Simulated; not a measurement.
Notes on Na$_{2}$MgPb

```
CELL_PARAMETERS angstrom
5.07737 0.00000 0.00000
-2.53869 4.39713 0.00000
0.00000 0.00000 10.10605
ATOMIC_POSITIONS crystal
Na 0.33330 0.66670 0.58080
Na 0.66660 0.33330 0.08080
Na 0.33330 0.66670 0.91920
Na 0.66670 0.33340 0.41920
Mg 0.00000 0.00000 0.25000
Mg 0.00000 0.00000 0.75000
Pb 0.33330 0.66670 0.25000
Pb 0.66660 0.33330 0.75000
```

Single point with PBE, no spin polarisation. Cutoff 420 eV, PAW datasets, 8×8×4 Γ-centred k mesh, fermi-dirac filling (width 0.1 eV).

Q: What do density and ELF say about some of the short contacts?

A: Mg–Pb at 2.93 Å: least valence density 0.16 e/Å³ and ELF 0.27 there. Na–Pb at 3.34 Å: least valence density 0.07 e/Å³ and ELF 0.06 there. Na–Na at 3.36 Å: least valence density 0.03 e/Å³ and ELF 0.10 there, so no covalent bond. Both are smooth PAW fields, read partly inside the augmentation spheres.

Q: Are the atoms at rest?

A: Nearly at rest: the largest force is 0.048 eV/Å.

Q: Is it stable against the elements?

A: -0.15 eV an atom against the elements' usual phases (free molecules for gases, crystals otherwise, with no correction for O₂ or N₂), so it is bound against them; other compounds may still compete. Relaxing would lower it.

Q: Metal or insulator?

A: It is a metal, with about 0.44 states/eV a cell as the mean within 0.25 eV of the Fermi level, mostly Pb p (77 %).

Q: Give the Bader charges.

A: Bader charges in e: Na +0.73, Mg +1.09, Pb -2.54. In the mean Mg gives up most and Pb takes most.

Q: Is the cell too large or too small?

A: The pressure is 1.1 GPa (compression positive), so with the atoms held at these fractions the cell would first expand.

Origin: a database entry at a rescaled volume.

The run behind this (8 atoms in its input) took 95 s (wall time) on one thread (processor not recorded). The program was a development build.
